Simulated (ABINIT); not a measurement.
The system is BaO2.

```
CELL_PARAMETERS angstrom
-1.90080 1.90080 3.38930
1.90080 -1.90080 3.38930
1.90080 1.90080 -3.38930
ATOMIC_POSITIONS crystal
Ba 0.00000 0.00000 0.00000
O 0.60930 0.60930 0.00000
O 0.39070 0.39070 0.00000
```

Base run:

| Item | Value |
| --- | --- |
| Program | ABINIT 10.8.3 (patched build) |
| Functional | PBEsol |
| Potentials or basis | JTH PAW PBE v2.0 |
| Cutoff | 626 eV |
| k mesh | 10 × 10 × 10 |
| Occupations | fermi-dirac, width 0.05 eV |
| Spin | no spin polarisation |

Its results: band gap on the k mesh 2.01 eV, direct; pressure -0.3 GPa; largest force 0.245 eV/Å.

Task: The run is repeated on the same cell with these changes: functional from PBEsol to LDA; potentials or basis from JTH PAW PBE v2.0 to JTH PAW LDA v2.0. What comes out?

Result: Band gap on the k mesh 1.96 eV, direct; pressure -3.7 GPa; largest force 0.549 eV/Å.

Caveats: this set's barium file shifts pressures by 1.5 GPa and gaps by 0.1 eV against other sets; spin-orbit coupling is left out, which moves the levels of the heavy elements; the atomic spheres overlap; the PAW data sets were made with another functional, which shifts forces and pressure a little (some runs).

Wall time of the runs with 3 atoms in the input: LDA band structure, 3.1 min; PBEsol band structure, 3.2 min. They ran on one thread of Arm Neoverse V1. Launch command: `abinit run.abi > log 2>&1`. Each time covers all that its run computed. The hosts were shared with other jobs.
